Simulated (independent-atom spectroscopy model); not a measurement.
Model calculation of the refractive index n = 1 − δ + i β from Henke atomic scattering factors, independent atoms; the tables cover 30 eV to 30 keV.

The intended calculation: RbHoSe₂, density 5.665 g/cm³, photon energy 929.7 eV.

Task: This was typed. What does the program do?

```yaml
formula: RbHoSe2
density: 5.665   # g/cm3
photon_energy: 5   # eV
```

Result: It refuses the input: photon energy outside the tables. The typed 5 eV is below 30 eV. The sound input gives δ = 7.740e-04 and β = 1.893e-04.
